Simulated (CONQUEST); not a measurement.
# GaAs under changes of volume

One of the cells (22.742 Å³/atom); the others are scaled copies at fixed shape and fractional positions:

```
As Ga
1.0
     3.99359    0.00000    0.00000
     0.00000    6.58611    0.00000
     0.00000    0.00000    6.91710
As Ga
4 4
Direct
  0.00000 0.87402 0.33333
  0.50000 0.87402 0.83333
  0.00000 0.37402 0.66667
  0.50000 0.37402 0.16667
  0.00000 0.49998 0.33333
  0.50000 0.49998 0.83333
  0.00000 0.99998 0.66667
  0.50000 0.99998 0.16667
```

Measurements of this composition are mostly on another form, of space group No. 216.

```yaml
Program: CONQUEST 1.3
Functional: LDA
Potentials_or_basis: PseudoDojo NC LDA, DZP, grid of 40 × 64 × 72 points
k_mesh: 6 × 4 × 4
Occupations: fermi-dirac, width 0.05 eV
Spin: no spin polarisation
```

```tsv
volume (Å³/atom)	energy over the lowest point (meV/atom)	pressure (GPa)	gap on the mesh (eV)	largest force (eV/Å)
21.377	6.92	3.1	0.73	0.046
21.832	1.05	1.1	0.63	0.034
22.287	0.00	-0.4	0.46	0.020
22.742	?	?	?	?
23.197	9.38	-2.9	0.15	0.009
23.652	19.39	-4.1	none	0.007
24.106	32.36	-5.0	none	0.006
```

Task: What does the run at 22.742 Å³/atom give?

Result: Energy over the lowest point 2.85 meV/atom; pressure -1.7 GPa; gap on the mesh 0.30 eV; largest force 0.016 eV/Å.

Worked out: A Birch-Murnaghan fit of order 3 (a polynomial in V^(-2/3)) to the other rows has its minimum at 22.19 Å³/atom with B0 = V·E''(V) = 72 GPa and B' = 3.9 at fixed shape and positions, which overstates the stiffness. It gives 2.81 meV/atom at 22.742 Å³/atom, against the run's 2.85, and -dE/dV = -1.7 GPa, against -1.7.

Energies are extrapolated to zero smearing.

Caveats: the basis of atomic orbitals isn't converged, which shifts pressures, moduli and gaps.

A mesh can miss the band edges. Spin-orbit coupling on As, Ga is left out.

A gap of «none» marks a metal or a gap under the smearing width.

Timing: 7 timed runs behind this (LDA equation of state) needed 1.7 to 2 min of wall time each (median 1.9 min), on one thread of Intel Xeon Platinum 8559C (Emerald Rapids). Launch command: `Conquest`. The hosts were shared with other jobs.
